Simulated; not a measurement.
# Al2Ru: a stacking-fault curve

This session takes Al2Ru and sets out to slide the crystal rigidly across a (0 0 1) plane.

Method: DFT PBEsol, scalar-relativistic, plane waves, PAW.

3 further runs of the same task are left out: 3 set aside as unsound or not needed. Runs told in other sessions of the task aren't counted.

### 1 The starting structure

Symmetry: I4/mmm, No. 139, tetragonal system. The conventional cell has a = 3.121 Å, b = 3.121 Å, c = 8.423 Å, α = 90.00°, β = 90.00°, γ = 90.00°. Al (site symmetry 4mm) has 5 Ru at 2.58 to 2.87 Å and 5 Al at 2.68 to 2.69 Å in its first shell of neighbours. Ru (site symmetry 4/mmm) has 10 Al at 2.58 to 2.87 Å in its first shell of neighbours.

As a file:

```
CELL_PARAMETERS angstrom
-3.12136 0.00000 0.00000
0.00000 -3.12136 0.00000
0.00000 0.00000 16.84621
ATOMIC_POSITIONS crystal
Al 0.50000 0.50000 0.57954
Al 0.00000 0.00000 0.32954
Al 0.50000 0.50000 0.07954
Al 0.00000 0.00000 0.82954
Al 0.00000 0.00000 0.17046
Al 0.50000 0.50000 0.92046
Al 0.00000 0.00000 0.67046
Al 0.50000 0.50000 0.42046
Ru 0.00000 0.00000 0.50000
Ru 0.50000 0.50000 0.25000
Ru 0.00000 0.00000 0.00000
Ru 0.50000 0.50000 0.75000
```

It goes back to an entry of the Materials Project, which need not be the stable form.

It is built from the cell relaxed beforehand with the same method (13.68 Å³/atom).

### 2 The reference cell

The cell is repeated 4 times, 12 atoms in all. The reference gives a free energy of -27470.2968 eV, pressure 0.00 GPa, largest force 0.003 eV/Å and gap on the mesh none (metal). It was computed beforehand with the settings of the runs below.

### 3 Next: a stacking-fault curve

The cut lies on the cell's a–b face, a (0 0 1) plane of area 9.74 Å², between layers 1.34 Å apart (Al below, Ru above); the cell is 16.8 Å thick. Vector c is tilted by f times 1·a + 0·b (length 3.121 Å) with the atoms' Cartesian places fixed: one unrelaxed fault per cell.

### 4 f = 0.200

Contents of input.yaml:

```yaml
crystal:
  lattice:
    - [-3.121357764, 0.0, 0.0]
    - [0.0, -3.121357764, 0.0]
    - [-0.6242715528, 0.0, 16.8462082954]
  atoms:
    - { symbol: Al, position: [0.4261423918, 0.5, 0.3692880412] }
    - { symbol: Al, position: [0.9761423918, 1.0, 0.1192880412] }
    - { symbol: Al, position: [0.3261423918, 0.5, 0.8692880412] }
    - { symbol: Al, position: [0.8761423918, 1.0, 0.6192880412] }
    - { symbol: Al, position: [-0.1920423918, 0.0, 0.9602119588] }
    - { symbol: Al, position: [0.3579576082, 0.5, 0.7102119588] }
    - { symbol: Al, position: [-0.0920423918, 0.0, 0.4602119588] }
    - { symbol: Al, position: [0.4579576082, 0.5, 0.2102119588] }
    - { symbol: Ru, position: [-0.05795, 0.0, 0.28975] }
    - { symbol: Ru, position: [0.49205, 0.5, 0.03975] }
    - { symbol: Ru, position: [-0.15795, 0.0, 0.78975] }
    - { symbol: Ru, position: [0.39205, 0.5, 0.53975] }
basis:
  ecutwfc: 420
kpoints:
  mp_grid: { grid: [15, 15, 3] }
hamiltonian:
  xc: pbesol
scf:
  occupations: { method: gaussian, width: 0.15 }
output:
  forces: true
  stress: true
  eigenvalues: true
```

Command:

```sh
$ dft run input.yaml --threads 2 --pin off --max-ram 5120MiB --backend cpu --events-out ev --progress --plain --runs-dir out
```

Log, shortened:

```text
Warning: RAYON_NUM_THREADS=2 ignored (pool sized by the plan → 2); use --threads N
[...]
Pseudopotentials: kind: paw
Pseudopotential: Al, paw, valence charge 3, recommended cutoff 420 eV (normal), Al.paw
Pseudopotential: Ru, paw, valence charge 16, recommended cutoff 420 eV (normal), Ru.paw
Functional definition: PBEsol
[...]
Crystal: 12 atoms, lattice volume = 164.130 Å³
Basis set: ecut = 420 eV, 3235 PW (Γ), exchange–correlation on 48×48×240 points (8 copies of the dense FFT grid, shifted against one another)
Bands: 56, of which v1, the nominal top of the filled ones, is band 44 counted from 1 (43 counted from 0)
Symmetry: 2 space group operations
Space group: Pm (ITA 6), of the structure as read, at distance tolerance 5.5e-5 Å
k-points: 184 of 675 (time reversal used)
[...]
SCF iter   1: F=—  HF=-27469.322186 eV  |F-HF|=—  |Δ(HF+E_count)|=         —  Δρ=8.31e-3  dr2=1.43e-1  ethr=1.77e-3  ⟨swp⟩=7.2  Hψ=41552  notcnv=0
[...]
SCF iter   9: F=-27469.295406 eV  HF=-27469.295406 eV  |F-HF|=4.70e-8  |Δ(HF+E_count)|=   3.34e-8  Δρ=1.61e-6  dr2=4.87e-8  ethr=1.14e-10  ⟨swp⟩=9.1  Hψ=37304  notcnv=0
[...]
SCF converged after 9 iterations
Free energy (F): -27469.295406 eV
[...]
E sigma→0 (E₀):  -27469.288505 eV
Entropy (-TS):   -0.013802 eV (-1.150 meV/atom)
Fermi energy:    14.032927 eV
[...]
--- Forces (eV/Å), atoms counted from 1 ---
  atom   1  Al    -0.00282409     0.00000000    -0.01410650
  atom   2  Al     0.14932507     0.00000000    -0.23483818
  atom   3  Al    -0.28701303     0.00000000    -0.03514088
  atom   4  Al     0.01276728     0.00000000    -0.00878721
  atom   5  Al    -2.31469865     0.00000000    -2.14459963
  atom   6  Al    -0.02697214     0.00000000    -0.00488438
  atom   7  Al     0.00301961     0.00000000     0.00615166
  atom   8  Al    -0.02155785     0.00000000     0.03575344
[...]
--- Stress (GPa, compression-positive) ---
        1.015294       0.000000       5.538406
        0.000000       3.866577       0.000000
        5.538406       0.000000       2.861910
  P = ⅓ Tr σ = 2.5813 GPa (25.813 kbar)
--- Band table (eV; the first three rows and the last of 184) ---
[...]
```

Run time: 50 s. Hardware: 2 threads of Intel Xeon Platinum 8488C (Sapphire Rapids), shared host; peak memory 1.3 GiB.

### 5 Point f = 0.400

Contents of input.yaml:

```yaml
crystal:
  lattice:
    - [-3.121357764, 0.0, 0.0]
    - [0.0, -3.121357764, 0.0]
    - [-1.2485431056, 0.0, 16.8462082954]
  atoms:
    - { symbol: Al, position: [0.3522847835, 0.5, 0.3692880412] }
    - { symbol: Al, position: [0.9522847835, 1.0, 0.1192880412] }
    - { symbol: Al, position: [0.1522847835, 0.5, 0.8692880412] }
    - { symbol: Al, position: [0.7522847835, 1.0, 0.6192880412] }
    - { symbol: Al, position: [-0.3840847835, 0.0, 0.9602119588] }
    - { symbol: Al, position: [0.2159152165, 0.5, 0.7102119588] }
    - { symbol: Al, position: [-0.1840847835, 0.0, 0.4602119588] }
    - { symbol: Al, position: [0.4159152165, 0.5, 0.2102119588] }
    - { symbol: Ru, position: [-0.1159, 0.0, 0.28975] }
    - { symbol: Ru, position: [0.4841, 0.5, 0.03975] }
    - { symbol: Ru, position: [-0.3159, 0.0, 0.78975] }
    - { symbol: Ru, position: [0.2841, 0.5, 0.53975] }
basis:
  ecutwfc: 420
kpoints:
  mp_grid: { grid: [15, 15, 3] }
hamiltonian:
  xc: pbesol
scf:
  occupations: { method: gaussian, width: 0.15 }
output:
  forces: true
  stress: true
  eigenvalues: true
```

Command:

```sh
$ dft run input.yaml --threads 2 --pin off --max-ram 5120MiB --backend cpu --events-out ev --progress --plain --runs-dir out
```

Log, shortened:

```text
[...]
SCF converged after 9 iterations
Free energy (F): -27467.300020 eV
[...]
E sigma→0 (E₀):  -27467.288300 eV
Entropy (-TS):   -0.023441 eV (-1.953 meV/atom)
Fermi energy:    14.044269 eV
[...]
--- Forces (eV/Å), atoms counted from 1 ---
  atom   1  Al    -0.00207097     0.00000000    -0.05103674
  atom   2  Al     0.10886103     0.00000000    -0.58463768
  atom   3  Al    -0.18121779     0.00000000     0.01034482
  atom   4  Al     0.01057694     0.00000000    -0.02095197
  atom   5  Al    -1.89727533     0.00000000    -6.57930925
  atom   6  Al    -0.01844408     0.00000000    -0.03753483
  atom   7  Al     0.00218424     0.00000000     0.00617880
  atom   8  Al    -0.02112711     0.00000000     0.08650629
[...]
--- Stress (GPa, compression-positive) ---
        1.005640       0.000000       4.238585
        0.000000      12.048954       0.000000
        4.238585       0.000000       8.447221
  P = ⅓ Tr σ = 7.1673 GPa (71.673 kbar)
--- Band table (eV; the first three rows and the last of 184) ---
[...]
```

It took 56 s on 2 threads of Intel Xeon Platinum 8488C (Sapphire Rapids), shared host; peak memory 1.3 GiB.

### 6 At f = 0.100

Contents of input.yaml:

```yaml
crystal:
  lattice:
    - [-3.121357764, 0.0, 0.0]
    - [0.0, -3.121357764, 0.0]
    - [-0.3121357764, 0.0, 16.8462082954]
  atoms:
    - { symbol: Al, position: [0.4630711959, 0.5, 0.3692880412] }
    - { symbol: Al, position: [0.9880711959, 1.0, 0.1192880412] }
    - { symbol: Al, position: [0.4130711959, 0.5, 0.8692880412] }
    - { symbol: Al, position: [0.9380711959, 1.0, 0.6192880412] }
    - { symbol: Al, position: [-0.0960211959, 0.0, 0.9602119588] }
    - { symbol: Al, position: [0.4289788041, 0.5, 0.7102119588] }
    - { symbol: Al, position: [-0.0460211959, 0.0, 0.4602119588] }
    - { symbol: Al, position: [0.4789788041, 0.5, 0.2102119588] }
    - { symbol: Ru, position: [-0.028975, 0.0, 0.28975] }
    - { symbol: Ru, position: [0.496025, 0.5, 0.03975] }
    - { symbol: Ru, position: [-0.078975, 0.0, 0.78975] }
    - { symbol: Ru, position: [0.446025, 0.5, 0.53975] }
basis:
  ecutwfc: 420
kpoints:
  mp_grid: { grid: [15, 15, 3] }
hamiltonian:
  xc: pbesol
scf:
  occupations: { method: gaussian, width: 0.15 }
output:
  forces: true
  stress: true
  eigenvalues: true
```

Command:

```sh
$ dft run input.yaml --threads 2 --pin off --max-ram 5120MiB --backend cpu --events-out ev --progress --plain --runs-dir out
```

Log, shortened:

```text
Warning: RAYON_NUM_THREADS=2 ignored (pool sized by the plan → 2); use --threads N
[...]
Pseudopotentials: kind: paw
Pseudopotential: Al, paw, valence charge 3, recommended cutoff 420 eV (normal), Al.paw
Pseudopotential: Ru, paw, valence charge 16, recommended cutoff 420 eV (normal), Ru.paw
Functional definition: PBEsol
[...]
Crystal: 12 atoms, lattice volume = 164.130 Å³
Basis set: ecut = 420 eV, 3245 PW (Γ), exchange–correlation on 48×48×240 points (8 copies of the dense FFT grid, shifted against one another)
Bands: 56, of which v1, the nominal top of the filled ones, is band 44 counted from 1 (43 counted from 0)
Symmetry: 2 space group operations
Space group: Pm (ITA 6), of the structure as read, at distance tolerance 5.5e-5 Å
k-points: 184 of 675 (time reversal used)
[...]
SCF converged after 8 iterations
Free energy (F): -27470.036024 eV
[...]
E sigma→0 (E₀):  -27470.030206 eV
Entropy (-TS):   -0.011636 eV (-0.970 meV/atom)
Fermi energy:    14.029357 eV
[...]
--- Forces (eV/Å), atoms counted from 1 ---
  atom   1  Al    -0.00175164     0.00000000    -0.00551829
  atom   2  Al     0.08631390     0.00000000    -0.06698208
  atom   3  Al    -0.17500494     0.00000000    -0.01589727
  atom   4  Al     0.00685928     0.00000000    -0.00445376
  atom   5  Al    -1.24891735     0.00000000    -0.54738708
  atom   6  Al    -0.01560042     0.00000000     0.00117471
  atom   7  Al     0.00185163     0.00000000     0.00406478
  atom   8  Al    -0.01118642     0.00000000     0.01190428
[...]
--- Stress (GPa, compression-positive) ---
        0.370300       0.000000       3.108573
        0.000000       1.009325       0.000000
        3.108573       0.000000       0.714674
  P = ⅓ Tr σ = 0.6981 GPa (6.981 kbar)
--- Band table (eV; the first three rows and the last of 184) ---
[...]
```

Run time: 60 s. Hardware: 2 threads of Intel Xeon Platinum 8488C (Sapphire Rapids), shared host; peak memory 1.3 GiB.

### 7 Point f = 0.300

Contents of input.yaml:

```yaml
crystal:
  lattice:
    - [-3.121357764, 0.0, 0.0]
    - [0.0, -3.121357764, 0.0]
    - [-0.9364073292, 0.0, 16.8462082954]
  atoms:
    - { symbol: Al, position: [0.3892135876, 0.5, 0.3692880412] }
    - { symbol: Al, position: [0.9642135876, 1.0, 0.1192880412] }
    - { symbol: Al, position: [0.2392135876, 0.5, 0.8692880412] }
    - { symbol: Al, position: [0.8142135876, 1.0, 0.6192880412] }
    - { symbol: Al, position: [-0.2880635876, 0.0, 0.9602119588] }
    - { symbol: Al, position: [0.2869364124, 0.5, 0.7102119588] }
    - { symbol: Al, position: [-0.1380635876, 0.0, 0.4602119588] }
    - { symbol: Al, position: [0.4369364124, 0.5, 0.2102119588] }
    - { symbol: Ru, position: [-0.086925, 0.0, 0.28975] }
    - { symbol: Ru, position: [0.488075, 0.5, 0.03975] }
    - { symbol: Ru, position: [-0.236925, 0.0, 0.78975] }
    - { symbol: Ru, position: [0.338075, 0.5, 0.53975] }
basis:
  ecutwfc: 420
kpoints:
  mp_grid: { grid: [15, 15, 3] }
hamiltonian:
  xc: pbesol
scf:
  occupations: { method: gaussian, width: 0.15 }
output:
  forces: true
  stress: true
  eigenvalues: true
```

Command:

```sh
$ dft run input.yaml --threads 2 --pin off --max-ram 5120MiB --backend cpu --events-out ev --progress --plain --runs-dir out
```

Log, shortened:

```text
Warning: RAYON_NUM_THREADS=2 ignored (pool sized by the plan → 2); use --threads N
[...]
Pseudopotentials: kind: paw
Pseudopotential: Al, paw, valence charge 3, recommended cutoff 420 eV (normal), Al.paw
Pseudopotential: Ru, paw, valence charge 16, recommended cutoff 420 eV (normal), Ru.paw
Functional definition: PBEsol
[...]
Crystal: 12 atoms, lattice volume = 164.130 Å³
Basis set: ecut = 420 eV, 3245 PW (Γ), exchange–correlation on 48×48×240 points (8 copies of the dense FFT grid, shifted against one another)
Bands: 56, of which v1, the nominal top of the filled ones, is band 44 counted from 1 (43 counted from 0)
Symmetry: 2 space group operations
Space group: Pm (ITA 6), of the structure as read, at distance tolerance 5.5e-5 Å
k-points: 184 of 675 (time reversal used)
[...]
SCF converged after 9 iterations
Free energy (F): -27468.254378 eV
[...]
E sigma→0 (E₀):  -27468.245343 eV
Entropy (-TS):   -0.018069 eV (-1.506 meV/atom)
Fermi energy:    14.038465 eV
[...]
--- Forces (eV/Å), atoms counted from 1 ---
  atom   1  Al    -0.00301252     0.00000000    -0.03004231
  atom   2  Al     0.16269122     0.00000000    -0.43698879
  atom   3  Al    -0.28977363     0.00000000    -0.02557059
  atom   4  Al     0.01488970     0.00000000    -0.01482607
  atom   5  Al    -2.71807726     0.00000000    -4.44776283
  atom   6  Al    -0.02861242     0.00000000    -0.01792483
  atom   7  Al     0.00322210     0.00000000     0.00671118
  atom   8  Al    -0.02743678     0.00000000     0.06471577
[...]
--- Stress (GPa, compression-positive) ---
        1.267911       0.000000       6.226537
        0.000000       8.043240       0.000000
        6.226537       0.000000       5.824599
  P = ⅓ Tr σ = 5.0453 GPa (50.453 kbar)
--- Band table (eV; the first three rows and the last of 184) ---
[...]
```

Wall time 52 s (2 threads of Intel Xeon Platinum 8488C (Sapphire Rapids), shared host); peak memory 1.3 GiB.

### 8 Point f = 0.500

Contents of input.yaml:

```yaml
crystal:
  lattice:
    - [-3.121357764, 0.0, 0.0]
    - [0.0, -3.121357764, 0.0]
    - [-1.560678882, 0.0, 16.8462082954]
  atoms:
    - { symbol: Al, position: [0.3153559794, 0.5, 0.3692880412] }
    - { symbol: Al, position: [0.9403559794, 1.0, 0.1192880412] }
    - { symbol: Al, position: [0.0653559794, 0.5, 0.8692880412] }
    - { symbol: Al, position: [0.6903559794, 1.0, 0.6192880412] }
    - { symbol: Al, position: [-0.4801059794, 0.0, 0.9602119588] }
    - { symbol: Al, position: [0.1448940206, 0.5, 0.7102119588] }
    - { symbol: Al, position: [-0.2301059794, 0.0, 0.4602119588] }
    - { symbol: Al, position: [0.3948940206, 0.5, 0.2102119588] }
    - { symbol: Ru, position: [-0.144875, 0.0, 0.28975] }
    - { symbol: Ru, position: [0.480125, 0.5, 0.03975] }
    - { symbol: Ru, position: [-0.394875, 0.0, 0.78975] }
    - { symbol: Ru, position: [0.230125, 0.5, 0.53975] }
basis:
  ecutwfc: 420
kpoints:
  mp_grid: { grid: [15, 15, 3] }
hamiltonian:
  xc: pbesol
scf:
  occupations: { method: gaussian, width: 0.15 }
output:
  forces: true
  stress: true
  eigenvalues: true
```

Command:

```sh
$ dft run input.yaml --threads 2 --pin off --max-ram 5120MiB --backend cpu --events-out ev --progress --plain --runs-dir out
```

Log, shortened:

```text
[...]
SCF converged after 9 iterations
Free energy (F): -27466.906719 eV
[...]
E sigma→0 (E₀):  -27466.893619 eV
Entropy (-TS):   -0.026200 eV (-2.183 meV/atom)
Fermi energy:    14.047983 eV
[...]
--- Forces (eV/Å), atoms counted from 1 ---
  atom   1  Al     0.00008758     0.00000000    -0.06295464
  atom   2  Al     0.00033936     0.00000000    -0.63092039
  atom   3  Al     0.00006007     0.00000000     0.02912521
  atom   4  Al     0.00016804     0.00000000    -0.02394078
  atom   5  Al     0.00005782     0.00000000    -7.44951528
  atom   6  Al    -0.00028099     0.00000000    -0.04880688
  atom   7  Al    -0.00009121     0.00000000     0.00634862
  atom   8  Al    -0.00019774     0.00000000     0.09450344
[...]
--- Stress (GPa, compression-positive) ---
        0.803255       0.000000       0.000280
        0.000000      13.754614       0.000000
        0.000280       0.000000       9.483689
  P = ⅓ Tr σ = 8.0139 GPa (80.139 kbar)
--- Band table (eV; the first three rows and the last of 184) ---
[...]
```

Wall time 54 s (2 threads of Intel Xeon Platinum 8488C (Sapphire Rapids), shared host); peak memory 1.3 GiB.

### 9 The scan collected

The scan, with free energies counted from the undisturbed cell:

```tsv
f	γ (mJ/m²)	shear traction (GPa)
0.000	0	0.0
0.100	429	27.2
0.200	1647	49.4
0.300	3359	56.8
0.400	4928	39.2
0.500	5575	0.0
```

Not run, since symmetry makes them alike: 0.600 repeats 0.400, 0.800 repeats 0.200, 0.700 repeats 0.300, 0.900 repeats 0.100. Energy, pressure and gap are the same there.

### 10 Outcome

| quantity | value |
| --- | --- |
| highest fault energy sampled | 5575 mJ/m² at f = 0.500 |
| largest shear traction sampled | 56.8 GPa |

What this shows: Of the points run, the one at f = 0.500 is highest, 5575 mJ/m². The values are for rigid blocks: relaxation normal to the plane would bring them down.
